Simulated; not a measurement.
SrNi2As2 under changes of volume

One of the cells (18.236 Å³/atom); the others are scaled copies at fixed shape and fractional positions:

```
Sr As Ni
1.0
    -2.03663    2.03663    5.49560
     2.03663   -2.03663    5.49560
     2.03663    2.03663   -5.49560
Sr As Ni
1 2 2
Cartesian
  0.0000 0.0000 0.0000
  0.0000 0.0000 3.8989
  0.0000 0.0000 7.0923
  2.0366 0.0000 2.7478
  0.0000 2.0366 2.7478
```

The cell is a database's computed one.

```yaml
Program: an electronic-structure code
Functional: PBE
Potentials_or_basis: built-in PAW
Cutoff: "420 eV (not typed: the program's choice for these potentials)"
k_mesh: 9 × 9 × 9
Occupations: fermi-dirac, width 0.05 eV
Spin: collinear spin, ferromagnetic start
Starting_moments: "[0.0, 0.0, 0.0, 1.0, 1.0] μB"
```

| volume (Å³/atom) | energy over the lowest point (meV/atom) | pressure (GPa) | largest force (eV/Å) |
| --- | --- | --- | --- |
| 17.142 | 42.40 | 9.5 | 0.933 |
| 17.507 | ? | ? | ? |
| 17.871 | 10.97 | 4.5 | 0.529 |
| 18.236 | 3.20 | 2.4 | 0.353 |
| 18.601 | 0.00 | 0.5 | 0.192 |
| 18.965 | 0.91 | -1.2 | 0.044 |
| 19.330 | 5.49 | -2.7 | 0.091 |

**Question.** What does the run at 17.507 Å³/atom give?

**Answer.** Energy over the lowest point 23.84 meV/atom; pressure 6.9 GPa; largest force 0.722 eV/Å.

Worked out: A Birch-Murnaghan fit of order 3 (a polynomial in V^(-2/3)) to the other rows has its minimum at 18.70 Å³/atom with B0 = V·E''(V) = 90 GPa and B' = 4.6 at fixed shape and positions, which overstates the stiffness. It gives 23.82 meV/atom at 17.507 Å³/atom, against the run's 23.84, and -dE/dV = 6.9 GPa, against 6.9.

Energies are extrapolated to zero smearing.

Caveats: the starting moments weren't kept.

Time and hardware: 7 timed runs behind this (PBE single point; inputs of 5 atoms) took 8.9 to 12 s of wall time each (median 9.3 s), on 2 threads of AMD EPYC 9B45 (Zen 5). Launch command: `dft run input.yaml --threads 2 --pin off --max-ram 5120MiB --backend cpu --events-out ev --progress --plain --runs-dir out`. The hosts were shared, so the times are rough. The program was a development build.
